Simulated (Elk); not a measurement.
PbF2 (Fluorocronite) under changes of volume

One of the cells (17.354 Å³/atom); the others are scaled copies at fixed shape and fractional positions:

```
CELL_PARAMETERS angstrom
0.00000 2.96366 2.96366
2.96366 0.00000 2.96366
2.96366 2.96366 0.00000
ATOMIC_POSITIONS crystal
Pb 0.00000 0.00000 0.00000
F 0.75000 0.75000 0.75000
F 0.25000 0.25000 0.25000
```

| Quantity | Value |
| --- | --- |
| Program | Elk 11.2.3 (patched build) |
| Functional | PBE |
| Potentials or basis | APW+lo converged |
| rgkmax | 10 |
| k mesh | 8 × 8 × 8 |
| Occupations | fermi-dirac, width 0.05 eV |
| Spin | no spin polarisation |

```csv
volume (Å³/atom),energy over the lowest point (meV/atom),gap on the mesh (eV)
16.313,40.02,4.40
16.660,24.33,4.41
17.007,?,?
17.354,5.31,4.42
17.701,1.14,4.42
18.048,0.00,4.42
18.395,1.62,4.42
```

Q: What does the run at 17.007 Å³/atom give?

A: Energy over the lowest point 12.92 meV/atom; gap on the mesh 4.42 eV.

Worked out: A Birch-Murnaghan fit of order 3 (a polynomial in V^(-2/3)) to the other rows has its minimum at 18.01 Å³/atom with B0 = V·E''(V) = 66 GPa and B' = 4.7. It gives 12.91 meV/atom at 17.007 Å³/atom, against the run's 12.92. A straight line through the other rows of the gap, of slope 0.159 eV per unit of ln V, gives 4.41 eV, against the run's 4.42.

Energies are extrapolated to zero smearing.

Caveats: spin-orbit coupling is left out, which as a rule narrows the gap of such compounds by several tenths of an eV; some core charge leaks from the spheres.

A mesh can miss the band edges.

Run times: 7 timed runs behind this (PBE equation of state; inputs of 3 atoms) took 58 to 68 s of wall time each (median 65 s), on 4 threads of Intel Xeon Platinum 8259CL (Skylake/Cascade Lake). Launch command: `OMP_NUM_THREADS=4 elk`. The hosts were shared with other jobs.
